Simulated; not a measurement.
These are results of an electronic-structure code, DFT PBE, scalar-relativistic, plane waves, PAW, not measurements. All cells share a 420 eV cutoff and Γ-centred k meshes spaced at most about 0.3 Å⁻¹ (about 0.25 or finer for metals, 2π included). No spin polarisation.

Temperature and zero-point effects are left out.

Two forms of MoP2 were relaxed alike.

A.

```
Mo P
1.0
     1.58074   -5.61238    0.00000
     1.58074    5.61238    0.00000
     0.00000    0.00000    5.00745
Mo P
2 4
Cartesian
  1.5807 -4.5647 2.4956
  1.5807 4.5647 4.9993
  1.5807 -0.7790 1.9029
  1.5807 0.7790 4.4066
  1.5807 2.2659 0.9845
  1.5807 -2.2659 3.4882
```

B.

```
Mo P
1.0
     3.05255    0.00000    0.00000
     0.00000    3.05255    0.00000
     0.00000    0.00000    4.90813
Mo P
1 2
Direct
  0.00000 0.00000 0.50000
  0.50000 0.50000 0.77521
  0.50000 0.50000 0.22479
```

Problem. Which would you expect to be lower, and how large is the difference?

Solution. A is lower, by 227 meV/atom. A has space group Cmc2_1 (No. 36), 14.8 Å³/atom and no gap on its mesh; B has space group P4/mmm (No. 123), 15.2 Å³/atom and no gap. Counting P atoms around Mo (those within 1.25 times the shortest such distance or 1.15 times the sum of covalent radii), A has Mo 7 and B has Mo 8. A and B both hold P–P pairs. Origin: A, reached from a Materials Project cell, among other starts; B, invented.

Cells relaxed within their symmetry can be saddle points.
